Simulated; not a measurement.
# Ga2O3 (P1): settings compared

Aim: see how the results for Ga2O3 move with the level of theory and the settings. Levels: BLYP, PBE. Tasks: relaxation of cell and atoms, single point.

Program: an electronic-structure code. These are calculated values, not measurements. Logs are shortened: lines on timing, memory, paths and dates and some standing lists are left out, and cuts for length are marked.

### 1 Starting point

The typed cell holds 10 atoms: a = 5.194 Å, b = 5.408 Å, c = 5.506 Å, α = 56.08°, β = 53.68°, γ = 54.68°.

### 2 Relaxation of cell and atoms, BLYP

File input.yaml:

```yaml
crystal:
  lattice:
    - [2.31792125, 1.25812645, 4.47426622]
    - [-2.55099343, 1.42869694, 4.54915012]
    - [0.0311823, -3.00436059, 4.61370793]
  atoms:
    - { symbol: Ga, position: [0.35532441, 0.35765176, 0.35486328] }
    - { symbol: Ga, position: [0.14258232, 0.14427422, 0.14809317] }
    - { symbol: Ga, position: [0.64684635, 0.64193288, 0.64522376] }
    - { symbol: Ga, position: [0.85928943, 0.85230765, 0.85449679] }
    - { symbol: O, position: [0.55159001, 0.94817659, 0.25058366] }
    - { symbol: O, position: [0.2498911, 0.55249629, 0.94857095] }
    - { symbol: O, position: [0.94469321, 0.25448621, 0.54970061] }
    - { symbol: O, position: [0.44761172, 0.05485042, 0.74694518] }
    - { symbol: O, position: [0.74921867, 0.44349733, 0.05594139] }
    - { symbol: O, position: [0.05295279, 0.75032667, 0.44558121] }
hamiltonian:
  xc: blyp
  pseudopotentials: { kind: paw }
kpoints:
  mp_grid: { grid: [7, 7, 6] }
scf:
  occupations: { method: fermi_dirac, width: 0.05 }
output:
  forces: true
  stress: true
  eigenvalues: true
relax:
  f_tol: 0.01
  max_steps: 40
  cell: { stress_tol: 0.05 }
```

Potentials or basis: built-in PAW.

The run is started by

```sh
> dft run input.yaml --threads 4 --pin off --max-ram 11264MiB --backend cpu --events-out ev --progress --plain --runs-dir out
```

What it wrote:

```text
Warning: RAYON_NUM_THREADS=4 ignored (pool sized by the plan → 4); use --threads N
Engine: dft, aarch64-unknown-linux-gnu
Pseudopotentials: kind: paw
Pseudopotential: Ga, paw, valence charge 13, recommended cutoff 420 eV (normal), Ga.paw
Pseudopotential: O, paw, valence charge 6, recommended cutoff 420 eV (normal), O.paw
Functional definition: BLYP
  parameter beta = 0.0042
  parameter a = 0.04918
  parameter b = 0.132
  parameter c = 0.2533
  parameter d = 0.349
  exchange = b88_x(beta = beta)
  correlation = lyp_c(a = a, b = b, c = c, d = d)
Crystal: 10 atoms, lattice volume = 96.036 Å³
Basis set: ecut = 420 eV, 1867 PW (Γ), exchange–correlation on 72×80×80 points (8 copies of the dense FFT grid, shifted against one another)
Bands: 54, of which v1, the nominal top of the filled ones, is band 44 counted from 1 (43 counted from 0)
Symmetry: 1 space group operations
Space group: P1 (ITA 1), of the structure as read, at distance tolerance 4.6e-5 Å
k-points: 148 of 294 (time reversal used)
Non-local potential: Ga, projectors of the file, l = 0: 2, l = 1: 2, l = 2: 3, l = 3: 1
Non-local potential: O, projectors of the file, l = 0: 2, l = 1: 2, l = 2: 1
PAW form: soft (Blöchl's): semilocal exchange-correlation on the pseudo side does not see the compensation charge
PAW frozen core: Ga, regenerated for the run's functional, and the local potential with it (the file was generated under x = pbe(κ = 0.804, μ = 0.2195149727645171), c = pbe(β = 0.06672455060314922))
PAW frozen core: O, regenerated for the run's functional, and the local potential with it (the file was generated under x = pbe(κ = 0.804, μ = 0.2195149727645171), c = pbe(β = 0.06672455060314922))
PAW one-centre angular grid: Ga, 590 points (default); XC on 64 Gauss nodes
PAW one-centre angular grid: O, 110 points (default); XC on 64 Gauss nodes
Initial density: superposition of atomic densities (neutral atoms: chi_scale 0, normalization atom), corrected by the library's trained network
Initial wavefunctions: pseudopotential atomic-orbital guess
Functional: x = b88, c = lyp
SCF iter   1: F=—  HF=-18589.682618 eV  |F-HF|=—  |Δ(HF+E_count)|=         —  Δρ=2.04e-2  dr2=2.63e-1  ethr=1.77e-3  ⟨swp⟩=6.0  Hψ=29040  notcnv=0  defer=50
preconditioner: auto → Resta (q_TF=auto, 2.689 Å⁻¹)  ε∞=4.8  [insulator: Δε(μ)=2.900 eV  Ē_g=18.326 eV  σ=0.050 eV  W_gap=1.00  n_scr=26 (ndim 8)  ℏωp=35.5 eV  f_vac=0.017  D(μ)=0.00/eV (n_scr^D=0)  ε∞_Penn≈4.8]
SCF iter   2: F=—  HF=-18589.602580 eV  |F-HF|=—  |Δ(HF+E_count)|=   8.00e-2  Δρ=2.21e-3  dr2=4.16e-3  ethr=2.99e-4  ⟨swp⟩=2.0  Hψ=12697  notcnv=0  defer=712
SCF iter   3: F=—  HF=-18589.602443 eV  |F-HF|=—  |Δ(HF+E_count)|=   1.37e-4  Δρ=1.36e-3  dr2=1.43e-3  ethr=4.73e-6  ⟨swp⟩=2.0  Hψ=10631  notcnv=0  defer=712
SCF iter   4: F=—  HF=-18589.602804 eV  |F-HF|=—  |Δ(HF+E_count)|=   3.61e-4  Δρ=7.36e-4  dr2=5.13e-4  ethr=1.63e-6  ⟨swp⟩=2.0  Hψ=10240  notcnv=0  defer=712
SCF iter   5: F=—  HF=-18589.602661 eV  |F-HF|=—  |Δ(HF+E_count)|=   1.43e-4  Δρ=1.43e-4  dr2=2.09e-5  ethr=5.82e-7  ⟨swp⟩=2.0  Hψ=11949  notcnv=0  defer=712
SCF iter   6: F=—  HF=-18589.602659 eV  |F-HF|=—  |Δ(HF+E_count)|=   1.98e-6  Δρ=2.49e-5  dr2=6.30e-7  ethr=2.38e-8  ⟨swp⟩=2.0  Hψ=12619  notcnv=0  defer=712
SCF iter   7: F=-18589.602659 eV  HF=-18589.602659 eV  |F-HF|=5.35e-8  |Δ(HF+E_count)|=   9.51e-8  Δρ=9.55e-6  dr2=6.70e-8  ethr=1.14e-10  ⟨swp⟩=10.5  Hψ=37896  notcnv=0
SCF 1 converged in 7 iterations: F = -18589.602659 eV  dr2 = 6.70e-8
relax step   1: F+E_penalty+E_count = -18589.60265883 eV  Δ(F+E_penalty+E_count) = +0.000e0 eV  max|allowed force component| = 7.979e-1 eV/Å  Δτ_max = 0.0000 Å  P = +18.195 GPa  Ω = 96.036 Å³  (7 SCF iters, dr2 threshold 1.00e-7 eV, accepted)
Crystal: 10 atoms, lattice volume = 100.059 Å³
Basis set: ecut = 420 eV, 1965 PW (Γ), exchange–correlation on 72×80×80 points (8 copies of the dense FFT grid, shifted against one another)
Initial density: handed on by an earlier stage of this run
Initial wavefunctions: those handed on with the density
iter 1 solved again at ethr=9.54e-5 eV; its pass at ethr=3.10e-3 eV (dr2=8.40e-2 eV) is discarded
SCF iter   1: F=—  HF=-18590.206188 eV  |F-HF|=—  |Δ(HF+E_count)|=         —  Δρ=1.21e-2  dr2=8.31e-2  ethr=9.54e-5  ⟨swp⟩=2.6  Hψ=43593  notcnv=0
preconditioner: auto → Resta (q_TF=auto, 2.671 Å⁻¹)  ε∞=4.8  [insulator: Δε(μ)=2.464 eV  Ē_g=17.912 eV  σ=0.050 eV  W_gap=1.00  n_scr=26 (ndim 8)  ℏωp=34.8 eV  f_vac=0.023  D(μ)=0.00/eV (n_scr^D=0)  ε∞_Penn≈4.8]
SCF iter   2: F=—  HF=-18590.185286 eV  |F-HF|=—  |Δ(HF+E_count)|=   2.09e-2  Δρ=4.87e-3  dr2=1.14e-2  ethr=9.44e-5  ⟨swp⟩=2.9  Hψ=15196  notcnv=0  defer=1
SCF iter   3: F=—  HF=-18590.184009 eV  |F-HF|=—  |Δ(HF+E_count)|=   1.28e-3  Δρ=1.97e-3  dr2=2.64e-3  ethr=1.29e-5  ⟨swp⟩=1.2  Hψ=9428  notcnv=0  defer=1
SCF iter   4: F=—  HF=-18590.183976 eV  |F-HF|=—  |Δ(HF+E_count)|=   3.34e-5  Δρ=5.45e-4  dr2=2.43e-4  ethr=3.00e-6  ⟨swp⟩=2.3  Hψ=14568  notcnv=0  defer=1
[... 93 lines left out ...]
SCF iter   3: F=—  HF=-18590.398444 eV  |F-HF|=—  |Δ(HF+E_count)|=   7.83e-8  Δρ=1.94e-5  dr2=2.99e-7  ethr=1.24e-9  ⟨swp⟩=2.0  Hψ=13614  notcnv=0
SCF iter   4: F=-18590.398444 eV  HF=-18590.398444 eV  |F-HF|=1.74e-9  |Δ(HF+E_count)|=   3.52e-8  Δρ=4.40e-6  dr2=1.58e-8  ethr=2.03e-11  ⟨swp⟩=3.5  Hψ=33532  notcnv=0
SCF 10 converged in 4 iterations: F = -18590.398444 eV  dr2 = 1.58e-8
relax step  10: F+E_penalty+E_count = -18590.39844377 eV  Δ(F+E_penalty+E_count) = +2.530e-5 eV  max|allowed force component| = 1.311e-4 eV/Å  Δτ_max = 0.0003 Å  P = +0.001 GPa  Ω = 103.513 Å³  energy of the carried Pulay correction = -4.001e-5 eV  (4 SCF iters, dr2 threshold 1.79e-8 eV, accepted)
iter 1 solved again at ethr=1.92e-8 eV; its pass at ethr=3.10e-3 eV (dr2=1.69e-5 eV) is discarded
SCF iter   1: F=—  HF=-18590.398466 eV  |F-HF|=—  |Δ(HF+E_count)|=         —  Δρ=5.67e-6  dr2=1.79e-8  ethr=1.92e-8  ⟨swp⟩=3.8  Hψ=52633  notcnv=0
SCF iter   2: F=—  HF=-18590.398466 eV  |F-HF|=—  |Δ(HF+E_count)|=   2.31e-7  Δρ=3.27e-6  dr2=6.87e-9  ethr=2.04e-11  ⟨swp⟩=2.1  Hψ=14466  notcnv=0
SCF iter   3: F=—  HF=-18590.398466 eV  |F-HF|=—  |Δ(HF+E_count)|=   4.14e-9  Δρ=1.72e-6  dr2=2.37e-9  ethr=7.81e-12  ⟨swp⟩=2.0  Hψ=11346  notcnv=0
SCF iter   4: F=-18590.398466 eV  HF=-18590.398466 eV  |F-HF|=5.46e-11  |Δ(HF+E_count)|=  4.40e-10  Δρ=3.35e-7  dr2=7.32e-11  ethr=1.00e-12  ⟨swp⟩=4.0  Hψ=34920  notcnv=0
SCF 11 converged in 4 iterations: F = -18590.398466 eV  dr2 = 7.32e-11
relax step  11: F+E_penalty+E_count = -18590.39846556 eV  Δ(F+E_penalty+E_count) = -2.179e-5 eV  max|allowed force component| = 1.385e-4 eV/Å  Δτ_max = 0.0000 Å  P = +0.001 GPa  Ω = 103.513 Å³  stress off target by 7.76e-3 GPa  SCF on the basis re-selected at this cell (its energy is not comparable with the rows above)  (4 SCF iters)
basis re-selected at this cell: Δ(F+E_penalty+E_count) = -2.179e-5 eV, ΔP = +0.000 GPa vs the last step (what re-selecting the basis moved, of the pressure what is left beyond the Pulay correction that the steps carried, after the strain that the cell walked since its last selection, with what the two solves' SCF thresholds leave and, on support functions, any second-order correction that the steps lacked; it is no measure of the basis error at this ecutwfc). This SCF's stress stands 7.76e-3 GPa from its target on what of the cell is left free (relax.cell.stress_tol is 5.00e-2 GPa) and its largest allowed force component is 1.38e-4 eV/Å (relax.f_tol is 1.00e-2 eV/Å): within both
SCF converged after 4 iterations
Free energy (F): -18590.398466 eV
Harris-Foulkes:  -18590.398466 eV  (|F-HF|=5.46e-11)
Internal energy: -18590.398466 eV  (E = F + TS)
E sigma→0 (E₀):  -18590.398466 eV
Fermi energy:    9.651309 eV
--- Per-component energies (eV) ---
  E_band       = -50.040979
  E_kinetic    = 1515.836049
  E_local      = -8759.283732  (includes V_loc(G=0)·N_el)
  E_nonlocal   = 2010.126592
  E_hartree    = 3945.320814
  E_xc         = -701.435329
  E_vxc        = -773.715410  (∫ρ·V_xc dr)
  E_paw        = -9008.458980  (= ΣΔE_a)
  E_vpaw       = -1933.660545  (= ΣTr[D̂ρ^β])
  E_aug_tail   = 0.014332  (compensation charges beyond the density's cutoff)
  E_ewald      = -7592.599283
  E_core_change = 0.081072  (= ΣΔE_core)
  E_smearing   = -0.000000  (= −TS)
  E_closure    = -0.000000  (closes the sum)
  Σ components = -18590.398466   (vs F -18590.398466, Δ=0.00e0)
--- Forces (eV/Å), atoms counted from 1 ---
  atom   1  Ga    -0.00001360     0.00006361     0.00010320
  atom   2  Ga    -0.00005705    -0.00010677     0.00007897
  atom   3  Ga    -0.00002621    -0.00005458    -0.00001900
  atom   4  Ga     0.00003021     0.00013845     0.00001756
  atom   5  O      0.00008053    -0.00006542     0.00000626
  atom   6  O     -0.00004283    -0.00007498    -0.00000700
  atom   7  O     -0.00000582    -0.00001546    -0.00005184
  atom   8  O     -0.00005654     0.00006414    -0.00007338
  atom   9  O      0.00005089     0.00004346    -0.00005860
  atom  10  O      0.00004028     0.00000734     0.00000239
  max |Σ_I F_I| component: 1.43e-6 eV/Å
--- Stress (GPa, compression-positive) ---
        0.001004       0.003251       0.001798
        0.003251       0.001225       0.005061
        0.001798       0.005060       0.000209
  P = ⅓ Tr σ = 0.0008 GPa (0.008 kbar)
--- Band table (eV; the first three rows and the last of 148) ---
  k-point 0: bands = ["-9.8642", "-8.1842", "-8.1841", "-8.1154", "-8.1121", "-8.1119", "-4.4165", "-4.4165", "-4.3474", "-4.3474", "-4.2871", "-4.2556", "-4.2229", "-4.2229", "-4.1982", "-4.1982", "-4.1646", "-4.1646", "-4.1100", "-4.1004", "-4.1003", "-4.0833", "-3.8660", "-3.8658", "-3.3346", "-3.3342", "1.6632", "2.3742", "3.6947", "3.6948", "4.6486", "4.6683", "5.2517", "5.2518", "5.5022", "7.4939", "7.4943", "8.0055", "8.0057", "8.1729", "8.1732", "8.2026", "8.2719", "8.2720", "10.6591", "14.4407", "14.9586", "16.6691", "18.0156", "18.2941", "18.2957", "19.0906", "19.3367", "19.3375"]
  k-point 1: bands = ["-9.7528", "-8.2588", "-8.1876", "-8.1837", "-8.1271", "-8.0987", "-4.4032", "-4.4002", "-4.3426", "-4.3397", "-4.2873", "-4.2591", "-4.2201", "-4.2192", "-4.2036", "-4.1984", "-4.1730", "-4.1678", "-4.1176", "-4.1078", "-4.0990", "-4.0324", "-3.8992", "-3.8626", "-3.4293", "-3.3643", "1.8172", "2.3441", "3.2579", "4.1459", "4.3535", "5.0612", "5.2975", "5.8198", "6.0595", "6.7650", "7.4069", "7.5679", "7.7508", "7.9767", "7.9890", "8.0631", "8.3265", "8.4203", "11.5314", "14.3657", "15.1809", "16.3428", "17.3059", "18.1205", "18.8799", "19.0030", "19.7407", "19.8858"]
  k-point 2: bands = ["-9.4431", "-8.5716", "-8.2123", "-8.1932", "-8.1474", "-8.1185", "-4.3767", "-4.3631", "-4.3292", "-4.3213", "-4.2869", "-4.2649", "-4.2317", "-4.2242", "-4.2101", "-4.2052", "-4.1788", "-4.1638", "-4.1348", "-4.1087", "-4.0973", "-3.9943", "-3.8882", "-3.8389", "-3.6075", "-3.4733", "2.1447", "2.6155", "2.7322", "4.2126", "4.8523", "5.4138", "5.4424", "6.1174", "6.5253", "6.6933", "6.9015", "7.0065", "7.5371", "7.5499", "7.8423", "7.9001", "8.3156", "8.4304", "12.9725", "14.2892", "14.9462", "15.5560", "17.4266", "17.7713", "18.8727", "19.5148", "19.6916", "19.9139"]
  k-point 147: bands = ["-9.0705", "-8.8766", "-8.2662", "-8.2283", "-8.1880", "-8.1042", "-4.3745", "-4.3451", "-4.3316", "-4.2943", "-4.2754", "-4.2676", "-4.2616", "-4.2514", "-4.2067", "-4.1895", "-4.1798", "-4.1711", "-4.1180", "-4.0997", "-4.0953", "-4.0762", "-3.9339", "-3.8509", "-3.6264", "-3.4596", "2.3761", "2.6891", "3.2973", "3.8085", "4.9967", "5.0719", "5.7201", "6.1051", "6.5102", "6.6914", "6.7552", "7.0653", "7.4387", "7.5717", "7.6593", "7.9324", "8.1548", "8.2957", "14.0880", "14.3109", "14.7879", "14.9546", "17.2828", "18.2356", "18.3779", "19.2221", "19.6600", "19.8634"]
--- Relaxed structure (8 steps of the walk, 8 accepted, 3 SCFs on fresh bases) ---
  F+E_penalty+E_count = -18590.39846556 eV   max|allowed force component| = 1.385e-4 eV/Å   (the final SCF, on the basis selected at the relaxed cell)
  cell:  # Å, volume = 103.5125 Å³
    - [2.5514318137014764, 1.4728462959573323, 4.590030715939175]
    - [-2.551527507513868, 1.4729208860405167, 4.590120944711786]
    - [2.4712818220889998e-5, -2.9463033246188113, 4.590344675260341]
  atoms:
    - { symbol: Ga, position: [0.3564261989894874, 0.3564238227429364, 0.3564469180443941] }
    - { symbol: Ga, position: [0.1435700446658654, 0.14356980649514445, 0.14355575151630937] }
    - { symbol: Ga, position: [0.6435734469484232, 0.6435743557169742, 0.6435521025355073] }
    - { symbol: Ga, position: [0.8564289497964384, 0.8564282783271018, 0.8564438914262346] }
    - { symbol: O, position: [0.5536923059961896, 0.946310795565031, 0.24999735768615627] }
    - { symbol: O, position: [0.2500013862761713, 0.5536929841091263, 0.9462978350739131] }
    - { symbol: O, position: [0.9463117848393099, 0.25000222363677155, 0.553696322591578] }
    - { symbol: O, position: [0.4463083362840492, 0.053691093382311206, 0.7500027335983035] }
    - { symbol: O, position: [0.7499988543740153, 0.4463088973833187, 0.053702660590149276] }
    - { symbol: O, position: [0.05368870183005042, 0.7499977626412837, 0.4463044269374547] }
```

It took 4.5 min on 4 threads of Arm Neoverse V2, shared host; peak memory 0.89 GiB.

Results:

| Item | Value |
| --- | --- |
| Free energy | -18590.3985 eV |
| Relaxed volume | 10.35 Å³/atom |
| Relaxed cell | a = 5.454 Å, b = 5.454 Å, c = 5.455 Å, α = 55.78°, β = 55.78°, γ = 55.78° |
| Space group after relaxing (to 0.05 Å) | R-3c (No. 167) |
| Energy gained by relaxing | 79.6 meV/atom |
| Ionic steps | 11 |
| Pressure after relaxing | 0.0 GPa |
| Band gap on the k mesh | 2.18 eV, indirect (least direct gap 2.39 eV) |

The path:
```
step  energy change (eV)  largest force (eV/Å)  volume (Å³)
   1              0.0000                0.9644        96.04
   2             -0.5813                0.5445       100.06
   3             -0.6998                0.0424       103.27
   4             -0.7036                0.0064       102.92
   5             -0.7037                0.0011       102.91
   6             -0.7904                0.0132       102.91
   7             -0.7921                0.0040       103.47
   8             -0.7919                0.0003       103.51
   9             -0.7958                0.0006       103.51
  10             -0.7958                0.0002       103.51
  11             -0.7958                0.0001       103.51
```

Final structure:
```
Ga O
1.0
     2.55143    1.47285    4.59003
    -2.55153    1.47292    4.59012
     0.00002   -2.94630    4.59034
Ga O
4 6
Direct
  0.35643 0.35642 0.35645
  0.14357 0.14357 0.14356
  0.64357 0.64357 0.64355
  0.85643 0.85643 0.85644
  0.55369 0.94631 0.25000
  0.25000 0.55369 0.94630
  0.94631 0.25000 0.55370
  0.44631 0.05369 0.75000
  0.75000 0.44631 0.05370
  0.05369 0.75000 0.44630
```

Caveat: odd divisions of the mesh miss points on the zone boundary, where band edges often lie, so the gap on the mesh can be too wide; the plane-wave basis is chosen anew once the cell has moved, so the energies of steps on either side of that aren't comparable; the pressure holds a Pulay correction of +1.0 GPa for the finite cutoff; the PAW data sets come from PBE, with cores solved anew for the run's functional, which leaves a small shift of forces and pressure. BLYP gives volumes clearly too large for solids.

### 3 Single point, PBE

Changes to input.yaml since step 2:

```diff
@@ -17,6 +17,6 @@
 hamiltonian:
-  xc: blyp
+  xc: pbe
   pseudopotentials: { kind: paw }
 kpoints:
-  mp_grid: { grid: [7, 7, 6] }
+  mp_grid: { grid: [3, 2, 2] }
 scf:
@@ -27,5 +27 @@
   eigenvalues: true
-relax:
-  f_tol: 0.01
-  max_steps: 40
-  cell: { stress_tol: 0.05 }
```

Potentials or basis: built-in PAW.

The run is started by

```sh
> dft run input.yaml --threads 4 --pin off --max-ram 11264MiB --backend cpu --events-out ev --progress --plain --runs-dir out
```

It took 1.1 s on 4 threads of Arm Neoverse V2, shared host; peak memory 0.38 GiB.

Results (log left out):

| Property | Result |
| --- | --- |
| Free energy | -18539.1909 eV |
| Pressure | 11.9 GPa |
| Largest force | 0.976 eV/Å |
| Band gap on the k mesh | 2.77 eV, indirect (least direct gap 2.85 eV) |

Forces in eV/Å, atoms in the order of the input:
```
Ga   0.526 -0.763 -0.304
Ga   0.222  0.038  0.055
Ga  -0.777  0.532  0.140
Ga  -0.418  0.171 -0.074
O    0.366  0.144 -0.017
O   -0.088 -0.164 -0.157
O    0.147 -0.293 -0.170
O   -0.195 -0.340  0.022
O    0.073  0.701  0.286
O    0.143 -0.027  0.220
```

Stress tensor (GPa, compression positive):
```
19.37  9.90  3.79
 9.90 10.12  5.75
 3.79  5.75  6.31
```

Levels at points of the mesh, in eV from the valence-band top:
```csv
k point,band 42,band 43,band 44,band 45,band 46,band 47
"(0.00, 0.00, 0.00)",-0.42,-0.13,-0.07,2.77,6.60,6.83
"(0.00, 0.00, -0.50)",-1.03,-0.23,-0.09,6.22,6.52,6.62
"(0.00, -0.50, 0.00)",-0.88,-0.28,-0.20,6.21,6.36,6.68
"(0.00, -0.50, -0.50)",-0.69,-0.32,0.00,6.48,6.62,7.75
```

Caveat: the k mesh is coarse (spacing up to 0.75 Å⁻¹), so the values aren't converged; odd divisions of the mesh miss points on the zone boundary, where band edges often lie, so the gap on the mesh can be too wide; the pressure holds a Pulay correction of +0.9 GPa for the finite cutoff.
